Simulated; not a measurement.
**Debugging a calculation of GeSe$_{2}$**

Someone meant to compute GeSe$_{2}$ with PBE, plane waves and PAW and wrote this input.

```yaml
crystal:
  lattice:
    - [-2.9683150457, 2.9683150457, 4.7856540259]
    - [2.9683150457, -2.9683150457, 4.7856540259]
    - [2.9683150457, 2.9683150457, -4.7856540259]
  atoms:
    - { symbol: Ge, position: [0.75, 0.25, 0.5] }
    - { symbol: Ge, position: [0.0, 0.0, 0.0] }
    - { symbol: Se, position: [0.63704322, 0.625, 0.51204322] }
    - { symbol: Se, position: [0.375, 0.88704322, 0.01204322] }
    - { symbol: Se, position: [0.875, 0.36295678, 0.98795678] }
    - { symbol: Se, position: [0.11295678, 0.125, 0.48795678] }
basis:
  ecutwfc: 420
kpoints:
  mp_grid: { grid: [6, 6, 6] }
hamiltonian:
  xc: pbe
scf:
  occupations: { method: gaussian, width: 0.02 }
  max_iter: 3
output:
  forces: true
  stress: true
  eigenvalues: true
```

Command:

```bash
dft run input.yaml --threads 1 --pin off --max-ram 2560MiB --backend cpu --events-out ev --progress --plain --runs-dir out
```

From the log (HF is the Harris–Foulkes energy, dr2 the density residual in eV):

```text
Pseudopotential: Ge, paw, valence charge 14, recommended cutoff 420 eV (normal)
Pseudopotential: Se, paw, valence charge 16, recommended cutoff 420 eV (normal)
Crystal: 6 atoms, lattice volume = 168.664 Å³
Basis set: ecut = 420 eV, 3283 PW (Γ), exchange–correlation on 90×90×90 points (8 copies of the dense FFT grid, shifted against one another)
Bands: 56, of which v1, the nominal top of the filled ones, is band 46 counted from 1 (45 counted from 0)
Symmetry: 8 space group operations
Space group: I-42d (ITA 122), of the structure as read, at distance tolerance 5.5e-5 Å
k-points: 30 of 216 (time reversal used)
Initial density: superposition of atomic densities, corrected by the library's trained network
SCF iter   1: HF=-30467.786905 eV  Δρ=1.14e-3  dr2=2.05e-3
SCF iter   2: HF=-30467.787336 eV  Δρ=5.74e-4  dr2=3.89e-4
SCF iter   3: HF=-30467.787738 eV  Δρ=1.27e-4  dr2=2.14e-5
Error: did not converge after 3 iterations: dr2 = 2.14e-5 (threshold 1.00e-7), under the density mixer `msr1`, which `scf.mixing.algorithm: auto` chose by the deck's other keys (type `scf.mixing.algorithm: msr1` to keep it); raise `scf.max_iter`, which need not help a stalled SCF …
```

Question: What is wrong, and how is it cured?

Answer: The fault is too few SCF iterations allowed. The limit came before the density residual met its threshold. The cure is a higher or no limit.

The change to the input:

```diff
 scf:
-  max_iter: 3
```

The mended run converges, with a largest force of 0.293 eV/Å, a pressure of 2.07 GPa.

The mended run took 29 s on 1 thread of Arm Neoverse V2, with other jobs on the host, peak memory 0.5 GiB.

This form isn't the usual stable structure of the compound.